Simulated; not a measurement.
A relaxation computed with an electronic-structure code, from input to last step.

```yaml
crystal:
  lattice:
    - [-6.6192623106, 6.6192623106, 6.6192623106]
    - [6.6192623106, -6.6192623106, 6.6192623106]
    - [6.6192623106, 6.6192623106, -6.6192623106]
  atoms:
    - { symbol: Pb, position: [0.0, 0.25, 0.75] }
    - { symbol: Cd, position: [0.0, 0.5, 0.5] }
    - { symbol: Cd, position: [0.0, 0.75, 0.25] }
    - { symbol: Cd, position: [0.25, 0.0, 0.75] }
    - { symbol: Cd, position: [0.0, 0.0, 0.0] }
    - { symbol: Cd, position: [0.25, 0.25, 0.5] }
    - { symbol: Cd, position: [0.25, 0.5, 0.25] }
    - { symbol: Cd, position: [0.5, 0.75, 0.75] }
    - { symbol: Cd, position: [0.25, 0.75, 0.0] }
    - { symbol: Cd, position: [0.5, 0.0, 0.5] }
    - { symbol: Cd, position: [0.5, 0.25, 0.25] }
    - { symbol: Cd, position: [0.75, 0.5, 0.75] }
    - { symbol: Cd, position: [0.5, 0.5, 0.0] }
    - { symbol: Cd, position: [0.75, 0.75, 0.5] }
    - { symbol: Cd, position: [0.75, 0.0, 0.25] }
    - { symbol: Cd, position: [0.75, 0.25, 0.0] }
    - { symbol: Te, position: [0.25, 0.5, 0.0] }
    - { symbol: Te, position: [0.25, 0.75, 0.75] }
    - { symbol: Te, position: [0.25, 0.0, 0.5] }
    - { symbol: Te, position: [0.5, 0.25, 0.0] }
    - { symbol: Te, position: [0.25, 0.25, 0.25] }
    - { symbol: Te, position: [0.5, 0.5, 0.75] }
    - { symbol: Te, position: [0.5, 0.75, 0.5] }
    - { symbol: Te, position: [0.75, 0.0, 0.0] }
    - { symbol: Te, position: [0.5, 0.0, 0.25] }
    - { symbol: Te, position: [0.75, 0.25, 0.75] }
    - { symbol: Te, position: [0.75, 0.5, 0.5] }
    - { symbol: Te, position: [0.0, 0.75, 0.0] }
    - { symbol: Te, position: [0.75, 0.75, 0.25] }
    - { symbol: Te, position: [0.0, 0.0, 0.75] }
    - { symbol: Te, position: [0.0, 0.25, 0.5] }
    - { symbol: Te, position: [0.0, 0.5, 0.25] }
  host:
    lattice:
      - [0.0, 3.3096311553, 3.3096311553]
      - [3.3096311553, 0.0, 3.3096311553]
      - [3.3096311553, 3.3096311553, 0.0]
    atoms:
      - { symbol: Cd, position: [0.0, 0.0, 0.0] }
      - { symbol: Te, position: [0.25, 0.25, 0.25] }
basis:
  ecutwfc: 420
  xc_grid: 2
kpoints:
  mp_grid: { grid: [2, 2, 2], shift: [0.5, 0.5, 0.5] }
hamiltonian:
  xc: pbe
scf:
  occupations: { method: gaussian, width: 0.01 }
output:
  forces: true
  stress: false
  eigenvalues: true
  charged_corrections:
    defect_position: [0.0, 0.25, 0.75]
    epsilon: [[12.6022, 0.0, 0.0], [0.0, 12.6022, 0.0], [0.0, 0.0, 12.6022]]
  write_density: true
  write_potential: true
  elf: true
  volumetric_format: npy
relax:
  adjacent_minimum: "off"
  f_tol: 0.025
  max_steps: 45
```

```bash
dft run input.yaml --threads 4 --pin off --max-ram 10240MiB --backend cpu --events-out ev --progress --plain --runs-dir out
```

These are results of an electronic-structure code, DFT PBE, scalar-relativistic, plane waves, PAW, not measurements.

The cell holds a point defect: Pb on a Cd site (a), neutral.

Of 4 frames 4 are shown, positions in Å and forces in eV/Å; the SCF threshold varies from step to step.

```xyz
32
Lattice="-6.6193 6.6193 6.6193 6.6193 -6.6193 6.6193 6.6193 6.6193 -6.6193" Properties=species:S:1:pos:R:3:forces:R:3 pbc="T T T" step=1 free_energy_over_end_meV_per_atom=22.31
Pb    6.6193    3.3096   -3.3096    0.0000    0.0000    0.0000
Cd    6.6193    0.0000    0.0000   -0.0029   -0.0207    0.0207
Cd    6.6193   -3.3096    3.3096    0.0000    0.0000    0.0000
Cd    3.3096    6.6193   -3.3096   -0.0207    0.0207   -0.0029
Cd    0.0000    0.0000    0.0000   -0.0029    0.0207   -0.0207
Cd    3.3096    3.3096    0.0000   -0.0207   -0.0029    0.0207
Cd    3.3096    0.0000    3.3096    0.0207    0.0207    0.0029
Cd    6.6193    3.3096    3.3096    0.0000    0.0000    0.0000
Cd    3.3096   -3.3096    6.6193    0.0207    0.0029    0.0207
Cd    0.0000    6.6193    0.0000    0.0029   -0.0207   -0.0207
Cd    0.0000    3.3096    3.3096    0.0000    0.0000    0.0000
Cd    3.3096    6.6193    3.3096    0.0207   -0.0207   -0.0029
Cd    0.0000    0.0000    6.6193    0.0029    0.0207    0.0207
Cd    3.3096    3.3096    6.6193   -0.0207    0.0029   -0.0207
Cd   -3.3096    6.6193    3.3096   -0.0207   -0.0207    0.0029
Cd   -3.3096    3.3096    6.6193    0.0207   -0.0029   -0.0207
Te    1.6548   -1.6548    4.9644    0.9043    0.9043    0.9043
Te    8.2741    1.6548    1.6548   -0.0229    0.0229   -0.0147
Te    1.6548    4.9644   -1.6548    0.0147   -0.0229   -0.0229
Te   -1.6548    1.6548    4.9644    0.0229   -0.0147   -0.0229
Te    1.6548    1.6548    1.6548   -0.0229   -0.0147    0.0229
Te    4.9644    4.9644    1.6548    0.0229   -0.0229   -0.0147
Te    4.9644    1.6548    4.9644    0.0229    0.0229    0.0147
Te   -4.9644    4.9644    4.9644   -0.0229   -0.0229    0.0147
Te   -1.6548    4.9644    1.6548    0.0229    0.0147    0.0229
Te    1.6548    8.2741    1.6548    0.9043   -0.9043   -0.9043
Te    1.6548    4.9644    4.9644   -0.0229    0.0147   -0.0229
Te    4.9644   -4.9644    4.9644   -0.0147    0.0229   -0.0229
Te    1.6548    1.6548    8.2741    0.0147    0.0229    0.0229
Te    4.9644    4.9644   -4.9644   -0.9043    0.9043   -0.9043
Te    4.9644    1.6548   -1.6548   -0.9043   -0.9043    0.9043
Te    4.9644   -1.6548    1.6548   -0.0147   -0.0229    0.0229
32
Lattice="-6.6193 6.6193 6.6193 6.6193 -6.6193 6.6193 6.6193 6.6193 -6.6193" Properties=species:S:1:pos:R:3:forces:R:3 pbc="T T T" step=2 free_energy_over_end_meV_per_atom=1.75
Pb    6.6193    3.3096   -3.3096    0.0000    0.0000    0.0000
Cd    6.6227   -0.0132    0.0132    0.0758   -0.0767    0.0767
Cd    6.6193   -3.3096    3.3096    0.0000    0.0000    0.0000
Cd    3.2964    6.6324   -3.3062   -0.0767    0.0767    0.0758
Cd    0.0035    0.0132   -0.0132    0.0758    0.0767   -0.0767
Cd    3.2964    3.3131    0.0132   -0.0767    0.0758    0.0767
Cd    3.3228    0.0132    3.3062    0.0767    0.0767   -0.0758
Cd    6.6193    3.3096    3.3096    0.0000    0.0000    0.0000
Cd    3.3228   -3.3131    6.6324    0.0767   -0.0758    0.0767
Cd   -0.0035    6.6061   -0.0132   -0.0758   -0.0767   -0.0767
Cd    0.0000    3.3096    3.3096    0.0000    0.0000    0.0000
Cd    3.3228    6.6061    3.3131    0.0767   -0.0767    0.0758
Cd   -0.0035    0.0132    6.6324   -0.0758    0.0767    0.0767
Cd    3.2964    3.3062    6.6061   -0.0767   -0.0758   -0.0767
Cd   -3.3228    6.6061    3.3062   -0.0767   -0.0767   -0.0758
Cd   -3.2964    3.3131    6.6061    0.0767    0.0758   -0.0767
Te    1.7674   -1.5423    5.0770    0.0957    0.0957    0.0957
Te    8.2698    1.6591    1.6526   -0.0484    0.0484   -0.0104
Te    1.6570    4.9602   -1.6591    0.0104   -0.0484   -0.0484
Te   -1.6506    1.6526    4.9602    0.0484   -0.0104   -0.0484
Te    1.6506    1.6526    1.6591   -0.0484   -0.0104    0.0484
Te    4.9687    4.9602    1.6526    0.0484   -0.0484   -0.0104
Te    4.9687    1.6591    4.9666    0.0484    0.0484    0.0104
Te   -4.9687    4.9602    4.9666   -0.0484   -0.0484    0.0104
Te   -1.6506    4.9666    1.6591    0.0484    0.0104    0.0484
Te    1.7674    8.1615    1.5423    0.0957   -0.0957   -0.0957
Te    1.6506    4.9666    4.9602   -0.0484    0.0104   -0.0484
Te    4.9622   -4.9602    4.9602   -0.0104    0.0484   -0.0484
Te    1.6570    1.6591    8.2783    0.0104    0.0484    0.0484
Te    4.8519    5.0770   -5.0770   -0.0957    0.0957   -0.0957
Te    4.8519    1.5423   -1.5423   -0.0957   -0.0957    0.0957
Te    4.9622   -1.6591    1.6591   -0.0104   -0.0484    0.0484
32
Lattice="-6.6193 6.6193 6.6193 6.6193 -6.6193 6.6193 6.6193 6.6193 -6.6193" Properties=species:S:1:pos:R:3:forces:R:3 pbc="T T T" step=3 free_energy_over_end_meV_per_atom=0.14
Pb    6.6193    3.3096   -3.3096    0.0000    0.0000    0.0000
Cd    6.6223   -0.0447    0.0447   -0.0270   -0.0076    0.0076
Cd    6.6193   -3.3096    3.3096    0.0000    0.0000    0.0000
Cd    3.2650    6.6639   -3.3066   -0.0076    0.0076   -0.0270
Cd    0.0031    0.0447   -0.0447   -0.0270    0.0076   -0.0076
Cd    3.2650    3.3127    0.0447   -0.0076   -0.0270    0.0076
Cd    3.3543    0.0447    3.3066    0.0076    0.0076    0.0270
Cd    6.6193    3.3096    3.3096    0.0000    0.0000    0.0000
Cd    3.3543   -3.3127    6.6639    0.0076    0.0270    0.0076
Cd   -0.0031    6.5746   -0.0447    0.0270   -0.0076   -0.0076
Cd    0.0000    3.3096    3.3096    0.0000    0.0000    0.0000
Cd    3.3543    6.5746    3.3127    0.0076   -0.0076   -0.0270
Cd   -0.0031    0.0447    6.6639    0.0270    0.0076    0.0076
Cd    3.2650    3.3066    6.5746   -0.0076    0.0270   -0.0076
Cd   -3.3543    6.5746    3.3066   -0.0076   -0.0076    0.0270
Cd   -3.2650    3.3127    6.5746    0.0076   -0.0270   -0.0076
Te    1.7896   -1.5200    5.0993    0.0405    0.0405    0.0405
Te    8.2461    1.6828    1.6405    0.0387   -0.0387    0.0151
Te    1.6691    4.9365   -1.6828   -0.0151    0.0387    0.0387
Te   -1.6269    1.6405    4.9365   -0.0387    0.0151    0.0387
Te    1.6269    1.6405    1.6828    0.0387    0.0151   -0.0387
Te    4.9924    4.9365    1.6405   -0.0387    0.0387    0.0151
Te    4.9924    1.6828    4.9788   -0.0387   -0.0387   -0.0151
Te   -4.9924    4.9365    4.9788    0.0387    0.0387   -0.0151
Te   -1.6269    4.9788    1.6828   -0.0387   -0.0151   -0.0387
Te    1.7896    8.1393    1.5200    0.0405   -0.0405   -0.0405
Te    1.6269    4.9788    4.9365    0.0387   -0.0151    0.0387
Te    4.9501   -4.9365    4.9365    0.0151   -0.0387    0.0387
Te    1.6691    1.6828    8.3020   -0.0151   -0.0387   -0.0387
Te    4.8296    5.0993   -5.0993   -0.0405    0.0405   -0.0405
Te    4.8296    1.5200   -1.5200   -0.0405   -0.0405    0.0405
Te    4.9501   -1.6828    1.6828    0.0151    0.0387   -0.0387
32
Lattice="-6.6193 6.6193 6.6193 6.6193 -6.6193 6.6193 6.6193 6.6193 -6.6193" Properties=species:S:1:pos:R:3:forces:R:3 pbc="T T T" step=4 free_energy_over_end_meV_per_atom=0.00
Pb    6.6193    3.3096   -3.3096    0.0000    0.0000    0.0000
Cd    6.6252   -0.0447    0.0447   -0.0050    0.0043   -0.0043
Cd    6.6193   -3.3096    3.3096    0.0000    0.0000    0.0000
Cd    3.2649    6.6640   -3.3037    0.0043   -0.0043   -0.0050
Cd    0.0059    0.0447   -0.0447   -0.0050   -0.0043    0.0043
Cd    3.2649    3.3156    0.0447    0.0043   -0.0050   -0.0043
Cd    3.3544    0.0447    3.3037   -0.0043   -0.0043    0.0050
Cd    6.6193    3.3096    3.3096    0.0000    0.0000    0.0000
Cd    3.3544   -3.3156    6.6640   -0.0043    0.0050   -0.0043
Cd   -0.0059    6.5745   -0.0447    0.0050    0.0043    0.0043
Cd    0.0000    3.3096    3.3096    0.0000    0.0000    0.0000
Cd    3.3544    6.5745    3.3156   -0.0043    0.0043   -0.0050
Cd   -0.0059    0.0447    6.6640    0.0050   -0.0043   -0.0043
Cd    3.2649    3.3037    6.5745    0.0043    0.0050    0.0043
Cd   -3.3544    6.5745    3.3037    0.0043    0.0043    0.0050
Cd   -3.2649    3.3156    6.5745   -0.0043   -0.0050    0.0043
Te    1.7955   -1.5142    5.1051    0.0071    0.0071    0.0071
Te    8.2527    1.6762    1.6450   -0.0022    0.0022   -0.0028
Te    1.6646    4.9431   -1.6762    0.0028   -0.0022   -0.0022
Te   -1.6334    1.6450    4.9431    0.0022   -0.0028   -0.0022
Te    1.6334    1.6450    1.6762   -0.0022   -0.0028    0.0022
Te    4.9858    4.9431    1.6450    0.0022   -0.0022   -0.0028
Te    4.9858    1.6762    4.9743    0.0022    0.0022    0.0028
Te   -4.9858    4.9431    4.9743   -0.0022   -0.0022    0.0028
Te   -1.6334    4.9743    1.6762    0.0022    0.0028    0.0022
Te    1.7955    8.1334    1.5142    0.0071   -0.0071   -0.0071
Te    1.6334    4.9743    4.9431   -0.0022    0.0028   -0.0022
Te    4.9546   -4.9431    4.9431   -0.0028    0.0022   -0.0022
Te    1.6646    1.6762    8.2955    0.0028    0.0022    0.0022
Te    4.8238    5.1051   -5.1051   -0.0071    0.0071   -0.0071
Te    4.8238    1.5142   -1.5142   -0.0071   -0.0071    0.0071
Te    4.9546   -1.6762    1.6762   -0.0028   -0.0022    0.0022
```

Time: 4.1 min on 4 threads of Intel(R) Xeon(R) Processor @ 2.50GHz (Skylake/Cascade Lake), with other jobs on the host, peak memory 3.8 GiB.

Spin–orbit coupling is left out, which can shift energies with elements as heavy as these.